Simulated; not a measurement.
# EuP: how the settings move a single-point run

Aim: see which settings change the result for EuP, by how much, and at what cost.

Program: an electronic-structure code. Level of theory: reference: DFT, PBE+U, all-electron LAPW, scalar-relativistic. These are calculated values, not measurements.

1 further run of the same task is left out (for a known fault of the program).

### 1 The structure to begin with

The structure is cubic, space group Fm-3m (No. 225). Conventional cell: a = 5.916 Å, b = 5.916 Å, c = 5.916 Å, α = 90.00°, β = 90.00°, γ = 90.00°. Eu (site symmetry m-3m) has 6 P at 2.96 Å as nearest neighbours. Around P (site symmetry m-3m) lie 6 Eu at 2.96 Å.

Coordinates:

```cif
data_structure
_symmetry_space_group_name_H-M 'Fm-3m'
_symmetry_Int_Tables_number 225
_cell_length_a 5.9161
_cell_length_b 5.9161
_cell_length_c 5.9161
_cell_angle_alpha 90.000
_cell_angle_beta 90.000
_cell_angle_gamma 90.000
_cell_volume 207.07
loop_
_atom_site_label
_atom_site_type_symbol
_atom_site_symmetry_multiplicity
_atom_site_Wyckoff_symbol
_atom_site_fract_x
_atom_site_fract_y
_atom_site_fract_z
_atom_site_occupancy
Eu1 Eu 4 a 0.00000 0.00000 0.00000 1
P1 P 4 b 0.50000 0.00000 0.00000 1
```

### 2 The reference run

The input, input.yaml:

```yaml
crystal:
  lattice:
    - [0.0, 2.9580733393, 2.9580733393]
    - [2.9580733393, 0.0, 2.9580733393]
    - [2.9580733393, 2.9580733393, 0.0]
  atoms:
    - { symbol: Eu, position: [0.0, 0.0, 0.0], spin: 7.0 }
    - { symbol: P, position: [0.5, 0.5, 0.5] }
magnetization:
  spin_polarized: true
kpoints:
  mp_grid: { grid: [8, 8, 8] }
scf:
  occupations: { method: fermi_dirac, width: 0.05 }
hamiltonian:
  xc: pbe
  pseudopotentials: { kind: all_electron, lapw: { basis_error: 0.0005 } }
  hubbard: { sites: [{ species: Eu, l: f, u_eff: 4.5 }] }
output:
  forces: true
  stress: true
  eigenvalues: true
  hubbard: { sites: [{ species: Eu, l: f }] }
  populations: true
```

Started as:

```bash
> dft run input.yaml --threads 1 --pin off --max-ram 3072MiB --backend cpu --events-out ev --progress --plain --runs-dir out
```

From the output:

```text
[...]
Basis set: ecut = 222.0694040653182 eV, 387 PW (Γ), exchange–correlation at level 2
[...]
Magnetic group: BNS 225.116 (UNI 1618), of the structure as read, at distance tolerance 3.7e-5 Å
k-points: 29 of 512
[...]
SCF iter   1: F=—  HF=-304381.695883 eV  |F-HF|=—  |Δ(HF+E_count)|=         —  Δρ=1.37e-2 (↑1.03e-2 ↓1.37e-2)  dr2=6.10e-1  dr2_m=6.13e-3  M=6.715 μB ∫|m|=6.945 μB  β_m=0.30  ethr=1.32e-3  ⟨swp⟩=2.0  Hψ=11503  notcnv=0
[...]
preconditioner: auto → Kerker (q_TF=auto, 2.675 Å⁻¹)  [metal: Δε(μ)=0.029 eV  Ē_g=12.938 eV  σ=0.050 eV  W_gap=0.14  n_scr=14 (ndim 8)  ℏωp=23.1 eV  f_vac=0.000  D(μ)=2.81/eV (n_scr^D=26)]
[...]
SCF iter   2: F=—  HF=-304381.778110 eV  |F-HF|=—  |Δ(HF+E_count)|=   8.22e-2  Δρ=1.08e-2 (↑8.01e-3 ↓1.08e-2)  dr2=3.76e-1  dr2_m=3.91e-3  M=6.687 μB ∫|m|=6.951 μB  β_m=0.50  ethr=1.32e-3  ⟨swp⟩=2.1  Hψ=5610  notcnv=0
[...]
SCF iter  12: F=—  HF=-304381.818459 eV  |F-HF|=—  |Δ(HF+E_count)|=   7.97e-8  Δρ=1.56e-6 (↑1.56e-6 ↓1.53e-6)  dr2=4.73e-9  dr2_m=2.06e-10  M=6.525 μB ∫|m|=6.989 μB  β_m=0.96  ethr=3.03e-11  ⟨swp⟩=3.0  Hψ=5579  notcnv=0
SCF iter  13: F=-304381.818459 eV  HF=-304381.818459 eV  |F-HF|=1.65e-8  |Δ(HF+E_count)|=   2.61e-8  Δρ=1.07e-6 (↑1.07e-6 ↓5.61e-7)  dr2=1.89e-9  dr2_m=1.44e-10  M=6.525 μB ∫|m|=6.989 μB  ethr=1.03e-11  ⟨swp⟩=3.0  Hψ=5644  notcnv=0
[...]
SCF converged after 13 iterations
Magnetization: 6.5251 μB (26.2626 up, 19.7374 down)
[...]
Free energy (F): -304381.818459 eV
[...]
E sigma→0 (E₀):  -304381.807772 eV
[...]
Fermi energy:    10.533402 eV
[...]
  P = ⅓ Tr σ = 1.4987 GPa (14.987 kbar)
[...]
```

Wall time 43 s (1 thread of Arm Neoverse V1, shared host); peak memory 0.5 GiB.

### 3 Changing settings: n_extra_bands 32

Changes to input.yaml since step 2:

```diff
@@ -14,2 +14,3 @@
   occupations: { method: fermi_dirac, width: 0.05 }
+  n_extra_bands: 32
 hamiltonian:
@@ -22,3 +23,2 @@
   eigenvalues: true
-  hubbard: { sites: [{ species: Eu, l: f }] }
   populations: true
```

Started as:

```bash
> dft run input.yaml --threads 1 --pin off --max-ram 3072MiB --backend cpu --events-out ev --progress --plain --runs-dir out
```

Output:

```text
Eu: projections on atomic orbitals take those of the free atom 1s2 2s2 2p6 3s2 3p6 3d10 4s2 4p6 4d10 4f7 5s2 5p6 5d0 6s2, of charge +0.00 (hamiltonian.pseudopotentials.projection_atoms)
P: projections on atomic orbitals take those of the free atom 1s2 2s2 2p6 3s2 3p3, of charge +0.00 (hamiltonian.pseudopotentials.projection_atoms)
LAPW: plane waves up to 7.635 Å⁻¹, error target 5.0e-4 eV per atom; small_component_spin mean_spin; P in spheres of 1.183 Å, 13 of its electrons in bands, Dirac shells []; Eu in spheres of 1.775 Å, 33 of its electrons in bands, Dirac shells []
scf.n_extra_bands = 32 over 23 filled bands (N_el = 46.0): the run solves 55 bands
Engine: dft
Pseudopotentials: kind: all_electron
Pseudopotential: Eu, LAPW, valence charge 33, Koelling and Harmon's equation, gaussian nucleus
Pseudopotential: P, LAPW, valence charge 13, Koelling and Harmon's equation, gaussian nucleus
Functional definition: PBE
  parameter kappa = 0.804
  parameter beta = 0.06672455060314922
  exchange = pbe_x(kappa = kappa, mu = beta*pi^2/3)
  correlation = pbe_c(beta = beta)
Crystal: 2 atoms, lattice volume = 51.767 Å³
Basis set: ecut = 222.0694040653182 eV, 387 PW (Γ), exchange–correlation at level 2
Bands: 55, of which v1, the nominal top of the filled ones, is band 23 counted from 1 (22 counted from 0)
Symmetry: 48 space group operations
Space group: Fm-3m (ITA 225), of the structure as read, at distance tolerance 3.7e-5 Å
Magnetic group: BNS 225.116 (UNI 1618), of the structure as read, at distance tolerance 3.7e-5 Å
k-points: 29 of 512
Non-local potential: Eu, projectors of the file, none
Non-local potential: P, projectors of the file, none
Initial density: superposition of atomic densities (chi_scale 0.1, normalization cell)
Starting moments: Σ|m| = 7 μB on 1 of 2 sites
Initial wavefunctions: plane waves of lowest kinetic energy (no species holds an atomic orbital)
Functional: x = pbe(κ = 0.804, μ = 0.2195149727645171), c = pbe(β = 0.06672455060314922)
iter 1 solved again at ethr=1.33e-3 eV; its pass at ethr=1.00e-1 eV (dr2=6.10e-1 eV) is discarded
SCF iter   1: F=—  HF=-304381.707900 eV  |F-HF|=—  |Δ(HF+E_count)|=         —  Δρ=1.37e-2 (↑1.02e-2 ↓1.37e-2)  dr2=6.10e-1  dr2_m=6.47e-3  M=6.704 μB ∫|m|=6.946 μB  β_m=0.30  ethr=1.33e-3  ⟨swp⟩=2.3  Hψ=20290  notcnv=0
Mixer restart at iter 1: flushing history
preconditioner: auto → Kerker (q_TF=auto, 2.675 Å⁻¹)  [metal: Δε(μ)=0.005 eV  Ē_g=23.476 eV  σ=0.050 eV  W_gap=0.03  n_scr=14 (ndim 8)  ℏωp=23.1 eV  f_vac=0.000  D(μ)=2.83/eV (n_scr^D=26)]
spin=Collinear: Kerker preconditioning applied to the charge; magnetization (m = ρ↑ − ρ↓) channel mixes plain (no charge-response kernel on spin).
SCF iter   2: F=—  HF=-304381.790908 eV  |F-HF|=—  |Δ(HF+E_count)|=   8.30e-2  Δρ=1.10e-2 (↑8.19e-3 ↓1.10e-2)  dr2=3.91e-1  dr2_m=4.47e-3  M=6.664 μB ∫|m|=6.944 μB  β_m=0.58  ethr=1.33e-3  ⟨swp⟩=2.0  Hψ=8502  notcnv=0
SCF iter   3: F=—  HF=-304381.811753 eV  |F-HF|=—  |Δ(HF+E_count)|=   2.08e-2  Δρ=4.92e-3 (↑3.59e-3 ↓4.92e-3)  dr2=7.63e-2  dr2_m=9.03e-4  M=6.555 μB ∫|m|=6.955 μB  β_m=0.60  ethr=8.49e-4  ⟨swp⟩=2.0  Hψ=9225  notcnv=0
SCF iter   4: F=—  HF=-304381.816423 eV  |F-HF|=—  |Δ(HF+E_count)|=         —  Δρ=1.75e-3 (↑1.41e-3 ↓1.75e-3)  dr2=8.74e-3  dr2_m=4.23e-5  M=6.548 μB ∫|m|=6.978 μB  β_m=0.60  ethr=1.66e-4  ⟨swp⟩=2.1  Hψ=8203  notcnv=0
Mixer restart at iter 4: flushing history
SCF iter   5: F=—  HF=-304381.821285 eV  |F-HF|=—  |Δ(HF+E_count)|=         —  Δρ=1.85e-3 (↑1.46e-3 ↓1.85e-3)  dr2=1.22e-2  dr2_m=1.27e-4  M=6.504 μB ∫|m|=6.968 μB  β_m=0.60  ethr=1.90e-5  ⟨swp⟩=2.0  Hψ=8024  notcnv=0
the basis was enlarged: its passes take 5.1 MiB over the memory plan, 2 of 2 planned eigensolver slots
SCF iter   6: F=—  HF=-304381.817304 eV  |F-HF|=—  |Δ(HF+E_count)|=   3.98e-3  Δρ=1.14e-3 (↑8.95e-4 ↓1.14e-3)  dr2=4.21e-3  dr2_m=1.38e-5  M=6.528 μB ∫|m|=6.980 μB  β_m=0.79  ethr=1.90e-5  ⟨swp⟩=2.0  Hψ=8013  notcnv=0
iter 7 solved again at ethr=8.22e-7 eV; its pass at ethr=9.16e-6 eV (dr2=3.78e-4 eV) is discarded
SCF iter   7: F=—  HF=-304381.818249 eV  |F-HF|=—  |Δ(HF+E_count)|=   9.44e-4  Δρ=3.27e-4 (↑2.87e-4 ↓3.27e-4)  dr2=3.78e-4  dr2_m=6.22e-7  M=6.521 μB ∫|m|=6.986 μB  β_m=0.81  ethr=8.22e-7  ⟨swp⟩=2.0  Hψ=13338  notcnv=0
SCF iter   8: F=—  HF=-304381.818420 eV  |F-HF|=—  |Δ(HF+E_count)|=   1.71e-4  Δρ=7.76e-5 (↑7.76e-5 ↓7.18e-5)  dr2=1.05e-5  dr2_m=8.64e-7  M=6.522 μB ∫|m|=6.989 μB  β_m=0.91  ethr=8.21e-7  ⟨swp⟩=2.0  Hψ=7975  notcnv=0
SCF iter   9: F=—  HF=-304381.818457 eV  |F-HF|=—  |Δ(HF+E_count)|=   3.74e-5  Δρ=4.60e-5 (↑3.28e-5 ↓4.60e-5)  dr2=4.26e-6  dr2_m=2.64e-7  M=6.524 μB ∫|m|=6.989 μB  β_m=0.95  ethr=2.27e-8  ⟨swp⟩=2.9  Hψ=8061  notcnv=0
SCF iter  10: F=—  HF=-304381.818463 eV  |F-HF|=—  |Δ(HF+E_count)|=   5.21e-6  Δρ=9.13e-6 (↑9.13e-6 ↓9.09e-6)  dr2=1.04e-7  dr2_m=2.44e-8  M=6.525 μB ∫|m|=6.989 μB  β_m=0.88  ethr=9.26e-9  ⟨swp⟩=2.0  Hψ=7952  notcnv=0
SCF iter  11: F=—  HF=-304381.818463 eV  |F-HF|=—  |Δ(HF+E_count)|=   8.05e-7  Δρ=2.91e-6 (↑2.91e-6 ↓2.34e-6)  dr2=1.99e-8  dr2_m=8.29e-10  M=6.525 μB ∫|m|=6.989 μB  β_m=0.94  ethr=2.27e-10  ⟨swp⟩=2.0  Hψ=7952  notcnv=0
SCF iter  12: F=—  HF=-304381.818463 eV  |F-HF|=—  |Δ(HF+E_count)|=   5.90e-8  Δρ=1.45e-6 (↑1.45e-6 ↓9.29e-7)  dr2=4.56e-9  dr2_m=1.41e-10  M=6.525 μB ∫|m|=6.989 μB  β_m=0.97  ethr=4.32e-11  ⟨swp⟩=2.0  Hψ=7952  notcnv=0
SCF iter  13: F=-304381.818463 eV  HF=-304381.818463 eV  |F-HF|=6.98e-10  |Δ(HF+E_count)|=   1.15e-8  Δρ=4.30e-7 (↑4.30e-7 ↓3.49e-7)  dr2=6.52e-10  dr2_m=5.87e-12  M=6.525 μB ∫|m|=6.989 μB  ethr=9.91e-12  ⟨swp⟩=2.4  Hψ=7990  notcnv=0
SCF 1 converged in 13 iterations: F = -304381.818463 eV  dr2 = 6.52e-10
SCF converged after 13 iterations
Magnetization: 6.5251 μB (26.2625 up, 19.7375 down)
Absolute magnetization: 6.9892 μB (∫|ρ↑−ρ↓|)
Spin contamination: 0.2917 ħ² per cell (⟨S²⟩ above its minimum at these occupations)
Per-site moments (μB) at R_I (Å): [(6.727862251567341, 1.7747834752723324), (-0.18041659849472413, 1.1832898199489397)]
Free energy (F): -304381.818463 eV
Harris-Foulkes:  -304381.818463 eV  (|F-HF|=6.98e-10)
Internal energy: -304381.797091 eV  (E = F + TS)
E sigma→0 (E₀):  -304381.807777 eV
Entropy (-TS):   -0.021373 eV (-10.686 meV/atom)
Fermi energy:    10.533418 eV
--- Per-component energies (eV) ---
  E_band       = -3552.705080
  E_kinetic    = 329227.682601
  E_xc         = -7253.149689
  E_hubbard    = 0.525684  (on-site DFT+U / exact-exchange correction)
  E_vhub       = -14.220292  (the Hubbard potential's part of the band-sum identity)
  E_electrostatic = -626356.855687  (all electrons and nuclei)
  E_smearing   = -0.021373  (= −TS)
  E_closure    = 0.000000  (closes the sum)
  E_atoms      = -304364.638196  (free atoms, spherical and without spin; not in F)
  Σ components = -304381.818463   (vs F -304381.818463, Δ=0.00e0)
  Basis errors (estimates in eV, not in F): energy 1.1e-4 per atom: plane waves 8.9e-5 (5.0e-5 summed), levels above the bands 5.6e-271, relativity 6.7e-8, radial functions 2.5e-5, core shells 8.6e-9; eigenvalues (radial functions only) 1.6e-5; not estimated: angular momenta, meshes, grids; target (lapw.basis_error) 5.0e-4; muffin-tin radii P 1.183 Å, Eu 1.775 Å
--- Forces (eV/Å), atoms counted from 1 ---
  atom   1  Eu     0.00000000    -0.00000000    -0.00000000
  atom   2  P      0.00000000    -0.00000000     0.00000000
  max |Σ_I F_I| component: 3.09e-30 eV/Å
--- Stress (GPa, compression-positive) ---
        1.498343      -0.000000       0.000000
       -0.000000       1.498343      -0.000000
        0.000000      -0.000000       1.498343
  P = ⅓ Tr σ = 1.4983 GPa (14.983 kbar)
--- Band table (eV; the first three rows and the last of 58) ---
  k-point 0 ↑: bands = ["-243.8622", "-243.8622", "-243.8622", "-156.1107", "-120.4798", "-120.4798", "-120.4798", "-120.4783", "-120.4783", "-106.5820", "-106.5820", "-106.5820", "-29.0082", "-7.7306", "-7.7306", "-7.7306", "1.3593", "9.4328", "9.4328", "9.4328", "9.5299", "9.7261", "9.7261", "9.7261", "12.1592", "12.1592", "12.1592", "13.4066", "13.4066", "13.4066", "14.2290", "14.2290", "15.0283", "19.7694", "25.1893", "25.1893", "25.1893", "27.6694", "27.6694", "27.6694", "29.2207", "29.2207", "33.2891", "34.9930", "34.9930", "35.5017", "35.5017", "35.5017", "35.9985", "35.9985", "35.9985", "37.7838", "37.7838", "37.7838", "46.5583"]
  k-point 1 ↑: bands = ["-243.8622", "-243.8622", "-243.8622", "-156.1108", "-120.4798", "-120.4798", "-120.4798", "-120.4783", "-120.4783", "-106.5820", "-106.5820", "-106.5820", "-29.0061", "-7.7812", "-7.7348", "-7.7348", "1.5317", "9.3123", "9.4387", "9.4387", "9.5399", "9.7053", "9.7053", "9.7268", "11.2443", "11.5366", "11.5366", "13.7236", "13.7314", "13.7314", "15.0759", "15.0759", "15.8889", "20.3865", "23.8018", "24.3659", "24.3659", "26.9566", "26.9566", "28.2202", "29.9704", "29.9704", "33.1811", "33.1811", "33.6116", "35.0432", "35.9895", "35.9895", "36.1825", "37.4745", "37.4745", "38.0094", "38.6400", "38.6400", "44.4476"]
  k-point 2 ↑: bands = ["-243.8622", "-243.8622", "-243.8622", "-156.1110", "-120.4798", "-120.4798", "-120.4798", "-120.4783", "-120.4783", "-106.5820", "-106.5820", "-106.5820", "-29.0010", "-7.8994", "-7.7451", "-7.7451", "1.9758", "8.7986", "9.4611", "9.4611", "9.5655", "9.6608", "9.6608", "9.7284", "10.2887", "10.7029", "10.7029", "14.1070", "14.4887", "14.4887", "16.7119", "16.7119", "17.3506", "21.0910", "22.4927", "22.4927", "22.9239", "25.7533", "25.7533", "28.5771", "30.7921", "30.7921", "31.0790", "32.1888", "32.1888", "35.7584", "35.7584", "36.7333", "37.4783", "38.2694", "38.4069", "38.4069", "40.1831", "41.4328", "41.4328"]
  k-point 28 ↓: bands = ["-238.4481", "-238.4481", "-238.4481", "-156.1478", "-115.1348", "-115.1348", "-115.0596", "-115.0596", "-115.0596", "-106.6315", "-106.6315", "-106.6315", "-25.9897", "-5.7603", "-5.7603", "-5.6886", "2.2444", "9.3535", "9.7153", "9.7153", "14.9057", "14.9057", "16.5325", "17.6995", "18.3822", "18.6192", "18.6192", "18.8547", "18.8693", "18.9049", "18.9158", "18.9158", "21.3606", "21.6914", "22.2101", "22.2101", "23.2071", "25.0358", "25.0358", "28.7718", "29.8656", "31.0981", "31.0981", "32.3268", "32.3268", "32.4583", "33.5969", "34.2144", "35.9661", "36.6604", "36.6604", "40.7237", "40.7237", "42.3590", "44.4137"]
Occupation matrices written to <dir>
--- Löwdin populations: 2 sites ---
  site symbol       q [e]    m [muB]
     0     Eu     62.8405     6.8215
     1      P     15.1326    -0.3034
  spilling = 0.000345 (of n_electrons = 78.000000)
```

Run time: 63 s. Hardware: 1 thread of Arm Neoverse V1, shared host; peak memory 0.56 GiB.

Same state: the changed band count leaves the energy within 0.5 meV/atom. Cost: 63 s against 43 s.

### 4 All runs together

```tsv
run	ending	energy change	pressure (GPa)	abs. moment (μB)	force (eV/Å)	cycles	time
reference	converged	0	1.5	6.99	0.00	13	43 s
1: n_extra_bands 32	converged	0.0 meV/atom	1.5	6.99	0.00	13	63 s
```

Times don't compare one to one where runs were asked for different outputs or read a saved state (see the inputs); cycles may leave out searches for a lower state.

Residual by cycle in the longest SCF loop of each run; runs are numbered as in the table. The quantity is the density residual dr2, in eV.

```tsv
cycle	reference	run 1
1	0.61	0.61
2	0.376	0.391
3	0.118	0.0763
4	0.0165	0.00874
5	0.0148	0.0122
6	0.00531	0.00421
8	2.9e-5	1.0e-5
9	5.5e-6	4.3e-6
10	1.7e-7	1.0e-7
11	1.4e-8	2.0e-8
12	4.7e-9	4.6e-9
13	1.9e-9	6.5e-10
```

What this shows: The changed band count doesn't alter the result here (within 0.5 meV/atom). Cost: 63 s against 43 s.
